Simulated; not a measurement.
Electron masses and the choice of a transistor channel

Plane-wave DFT, PBE, scalar-relativistic PAW potentials, cutoff 420 eV, no spin-orbit coupling; no spin polarisation. Relaxed crystals whose conduction band edge is a single valley at Γ; masses by central differences along the Cartesian axes of the standard setting.

| crystal | gap (eV) | gap kind | m_x | m_y | m_z (mₑ) |
| --- | --- | --- | --- | --- | --- |
| K₂Se (Fm-3m) | 2.09 | indirect | 0.323 | 0.323 | 0.323 |
| GaN (P6_3mc) | 1.71 | direct | 0.16 | 0.16 | 0.144 |
| InPS₄ (I-4) | 2.33 | indirect | 0.392 | 0.392 | 0.458 |
| InP (F-43m) | 0.44 | direct | 0.039 | 0.039 | 0.039 |

Q: Take a film 3 nm thick, normal along z, current along x, at 300 K. Work out the injection velocity, the density-of-states capacitance and the confinement shift.

A: For a non-degenerate gas v_T = √(2k_BT/πm_x) = 5.38×10⁶ cm/s ÷ √(m_x/mₑ); one valley with both spins has C_Q = e²√(m_x m_y)/πħ² = 66.9 μF/cm² × √(m_x m_y)/mₑ; hard walls lift the first subband by ħ²π²/(2m_z t²) = 376 meV nm² ÷ (t² m_z/mₑ).
| crystal | v_T (10⁷ cm/s) | C_Q (μF/cm²) | shift (meV) |
| --- | --- | --- | --- |
| K₂Se (Fm-3m) | 0.95 | 21.6 | 129 |
| GaN (P6_3mc) | 1.34 | 10.7 | 290 |
| InPS₄ (I-4) | 0.86 | 26.2 | 91 |
| InP (F-43m) | 2.72 | 2.6 | 1071 |

Q: With a gate oxide of 1 nm equivalent thickness (3.45 μF/cm²), which gives the most current per gate overdrive in the ballistic limit?

A: The gate capacitance is the series value C_G = 1/(1/C_ox + 1/C_Q), and the current goes as C_G v_T: InP (F-43m) 1.00, GaN (P6_3mc) 0.87, K₂Se (Fm-3m) 0.70, InPS₄ (I-4) 0.65 (relative). For an isotropic mass C_G v_T peaks where C_Q = C_ox, at about 0.05 mₑ. The lightest mass wins here, since its C_Q of 2.6 μF/cm² costs less than its speed gains. C_Q is the degenerate value and v_T the non-degenerate one; at high drain bias only forward-going states fill, which halves C_Q, while degeneracy raises the velocity, so values within about 10 % of each other aren't ranked. Scattering and the charge centroid are left out, and so are side valleys, which confinement lifts less and can make the lowest. Compounds of alkali metals are ruled out in practice, since their ions drift in the gate field. Where the shift is over a third of the gap (InP (F-43m)) the band isn't parabolic that far up, so the true shift is smaller and the mass larger. Semilocal functionals give gaps too small and so, as a rule, masses too light.

Cost: about 5.1 core-minutes for the runs cited, on Arm Neoverse V2, AMD EPYC 9R45 (Zen 5), Intel Xeon Platinum 8488C (Sapphire Rapids) and other processors (shared hosts).